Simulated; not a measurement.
Structure: PbTe (rocksalt), at its r2SCAN minimum. Space group Fm-3m (No. 225), cubic; conventional cell a = 6.536 Å, 34.90 Å³ an atom. Around Pb lie 6 Te at 3.27 Å; around Te lie 6 Pb at 3.27 Å.

The questions ask for values computed with a PAW code on this geometry. Calculated for a static, non-magnetic cell.

Given (8×8×8 mesh): The PBE gap is direct at L: 0.80 eV.

(1) What does PBE+SOC give for the gap (8×8×8 mesh)?

(2) How does the gap change from PBE to r2SCAN (8×8×8)?

(3) What does HSE06 give for the gap (6×6×6 mesh)?

(4) Estimate the gap with PBE0 on 6×6×6.

(5) How do these values compare with experiment?

Results:

(1) With PBE+SOC the gap is 0.02 eV and direct, at L. (This is within a few times the smearing of 0.02 eV, so the filling near the edges can be smeared.) The gap differs by -0.78 eV from PBE's.

(2) r2SCAN gives a direct gap of 1.09 eV at L. The gap differs by +0.29 eV from PBE's.

(3) The HSE06 gap is direct at L: 1.20 eV. The gap differs by +0.40 eV from PBE's.

(4) With PBE0 the gap is 1.74 eV and direct, at L. The gap differs by +0.94 eV from PBE's.

(5)
Calculation and measurement side by side:
- Gap, measured 0.19 eV: PBE 0.80 (+0.61), PBE+SOC 0.02 (-0.17, or more if the bands are inverted), r2SCAN 1.09 (+0.90), HSE06 1.20 (+1.01), PBE0 1.74 (+1.55) eV. Source: 0.19 eV (electronic band gap at 4 K; 4 K; literature value quoted in passing in the discussion of the calculated dispersion; quoted in “Lattice Properties of PbX (X = S, Se, Te): Experimental Studies and ab initio Calculations Including Spin-Orbit Effects”, 2008, arxiv:0808.3152).
Measured gaps include zero-point and thermal shifts, optical ones also the exciton binding, and spin-orbit coupling, which only the levels marked +SOC hold. In such narrow-gap compounds of heavy elements the bands can be inverted, in the sample or in a calculation; the differences are of unsigned gaps, so agreement can be luck. Reports marked as nanostructured, strained, doped, implanted or mixed samples, and transport gaps, were set aside.

Gaps or overlaps of about a tenth of an eV are at the limit of these meshes: between the points read a gap can be smaller or closed.

Gaps under 0.1 eV (PBE+SOC) can't be told from a closed one: the bands may be in normal order or already inverted, which a gap's size doesn't show.

Cost: 7 timed runs behind this (inputs of 2 atoms) needed 2.2 to 84 s of wall time each (median 6.9 s), on 2 threads of Arm Neoverse V2. Of these: PBE band structure, 2.2 s; r2SCAN single point, 3.9 s; PBE relaxation, 4.9 s; r2SCAN relaxation, 6.9 s; PBE0 single point, 82 s; HSE06 single point, 84 s. Launch command: `dft run input.yaml --threads 2 --pin off --max-ram 2211MiB --backend cpu --events-out ev --progress --plain --runs-dir out`. This isn't a like-for-like benchmark. The hosts were shared with other jobs. The program was a development build.
